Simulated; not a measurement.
Task: a single point from a YAML input of BaSnF₄, space group R-3m, with the DFT code, driven from Python. Give the script and its output. Settings: LDA, PAW, cutoff 490 eV, 5×5×5 k-points, fixed occupations.

```
CELL_PARAMETERS angstrom
2.16201 1.24824 6.97726
-2.16201 1.24824 6.97726
0.00000 -2.49647 6.97726
ATOMIC_POSITIONS crystal
Ba 0.00000 0.00000 0.00000
Sn 0.50000 0.50000 0.50000
F 0.62010 0.62010 0.62010
F 0.13001 0.13001 0.13001
F 0.86999 0.86999 0.86999
F 0.37990 0.37990 0.37990
```

`yaml_run_basnf4.py`
```python
"""Run a YAML input for BaSnF4 from Python."""

import dft as az

INPUT = """
crystal:
  lattice:
    - [2.162007, 1.248235, 6.977258]
    - [-2.162007, 1.248235, 6.977258]
    - [0.0, -2.49647, 6.977258]
  atoms:
    - { symbol: Ba, position: [0.0, 0.0, 0.0] }
    - { symbol: Sn, position: [0.5, 0.5, 0.5] }
    - { symbol: F, position: [0.620101, 0.620101, 0.620101] }
    - { symbol: F, position: [0.130005, 0.130005, 0.130005] }
    - { symbol: F, position: [0.869995, 0.869995, 0.869995] }
    - { symbol: F, position: [0.379899, 0.379899, 0.379899] }
kpoints:
  mp_grid: { kspacing: 0.4 }
hamiltonian:
  xc: lda
scf:
  occupations: { method: fixed }
basis:
  ecutwfc: "18 Ha"
output:
  stress: true
  eigenvalues: true
"""


def main() -> None:
    res = az.Session.from_yaml(INPUT).plan(threads=1).execute()
    report = res.report

    print("%-22s %14.5f eV" % ("F = E - TS", report["free_energy_ev"]))
    print("%-22s %14.5f eV" % ("E", report["internal_energy_ev"]))
    print("%-22s %14.5f eV" % ("Harris-Foulkes", report["harris_foulkes_ev"]))
    print("%-22s %14.5f eV" % ("Fermi level", report["fermi_energy_ev"]))

    edges = report.get("band_edges_ev")
    if edges:
        print(f"band edges on the mesh: {edges[0]:.3f} and {edges[1]:.3f} eV, gap {edges[1] - edges[0]:.3f} eV")
    else:
        print("no band edges reported (a metal, or a gap too narrow for this smearing); Fermi level", round(report["fermi_energy_ev"], 3), "eV")

    print("band  energy (eV)  occupation, at k =", report["kpoints_frac"][0])
    for band, (e, occ) in enumerate(zip(report["eigenvalues_ev"][0], report["occupations"][0]), start=1):
        print(f"{band:4d} {e:12.4f} {occ:9.4f}")


if __name__ == "__main__":
    main()
```

```console
$ python yaml_run_basnf4.py
F = E - TS               -14841.05737 eV
E                        -14841.05737 eV
Harris-Foulkes           -14841.05737 eV
Fermi level                   4.43066 eV
band edges on the mesh: 4.431 and 8.173 eV, gap 3.743 eV
band  energy (eV)  occupation, at k = [0.0, 0.0, 0.0]
   1     -20.5510    2.0000
   2     -16.5835    2.0000
   3     -16.5115    2.0000
   4     -16.3171    2.0000
   5     -15.9403    2.0000
   6     -15.2207    2.0000
   7     -15.2207    2.0000
   8     -15.2137    2.0000
   9     -15.2137    2.0000
  10     -15.0870    2.0000
  11      -5.5158    2.0000
  12      -5.5158    2.0000
  13      -5.4483    2.0000
  14      -0.5928    2.0000
  15       0.8399    2.0000
  16       0.8399    2.0000
  17       0.9494    2.0000
  18       1.1514    2.0000
  19       1.6487    2.0000
  20       1.6487    2.0000
  21       1.6491    2.0000
  22       1.6491    2.0000
  23       2.1165    2.0000
  24       2.1165    2.0000
  25       2.4291    2.0000
  26       3.0986    2.0000
  27       9.0912    0.0000
  28      10.1623    0.0000
  29      10.1623    0.0000
  30      10.3779    0.0000
  31      11.4345    0.0000
```

Caveats:
- Absolute energies stand on the zero of these potentials, so only differences at equal settings mean something. A total without «per atom» is that of the cell as typed.
- Along an axis with an odd division the mesh misses the point at one half; a gap read on a finite mesh is an upper bound on this functional's gap.
- Semilocal gaps usually lie well under measured ones.
- With fixed filling the reported Fermi level is the top filled level among the k-points of the SCF.
- An absolute Fermi energy rests on an arbitrary zero of the periodic potential and has no direct meaning.
- At these settings the cell as given stands under about -7 GPa, so it isn't at this functional's equilibrium volume.
- The structure comes from a database of computed cells and needn't be a stable or known phase.
- Gaps and levels are Kohn-Sham values on a finite set of k-points, without spin-orbit coupling.
- Finished in 6.5 s on 1 thread of Intel(R) Xeon(R) Platinum 8175M CPU @ 2.50GHz (Skylake/Cascade Lake), on a shared host, peak memory 0.46 GiB.

(Lines on the test bed's own set-up are left out of the output.)
